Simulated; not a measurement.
Crystal: SrAs2Pd2.

```
Pd Sr As
1.0
    -2.19903    2.19903    5.15455
     2.19903   -2.19903    5.15455
     2.19903    2.19903   -5.15455
Pd Sr As
2 1 2
Direct
  0.25000 0.75000 0.50000
  0.75000 0.25000 0.50000
  0.00000 0.00000 0.00000
  0.37621 0.37621 0.00000
  0.62379 0.62379 0.00000
```

The cell is a database's computed one.

Base run:

```yaml
Program: an electronic-structure code
Functional: LDA
Potentials_or_basis: built-in PAW
Cutoff: "420 eV (not typed: the program's choice for these potentials)"
k_mesh: 7 × 7 × 7
Occupations: fermi-dirac, width 0.05 eV
Spin: spin-orbit coupling, no magnetisation
```

Its results: band gap on the k mesh none (metal or under the smearing width); pressure -5.7 GPa; largest force 0.328 eV/Å.

Question: The run is repeated on the same cell with these changes: functional from LDA to PBEsol. What comes out?

Answer: Band gap on the k mesh none (metal or under the smearing width); pressure -2.9 GPa; largest force 0.183 eV/Å.

PBEsol binds less tightly than LDA, so the same cell stands under more pressure.

Caveats: the PAW data sets come from PBE, with cores solved anew for the run's functional, which leaves a small shift of forces and pressure.

Wall times with 5 atoms in the input: LDA band structure with spin-orbit coupling, 2.4 min; PBEsol band structure with spin-orbit coupling, 2.4 min. They ran on 2 threads of Intel Xeon Platinum 8488C (Sapphire Rapids). Each time covers all that its run computed. The hosts were shared, and the program was a development build.
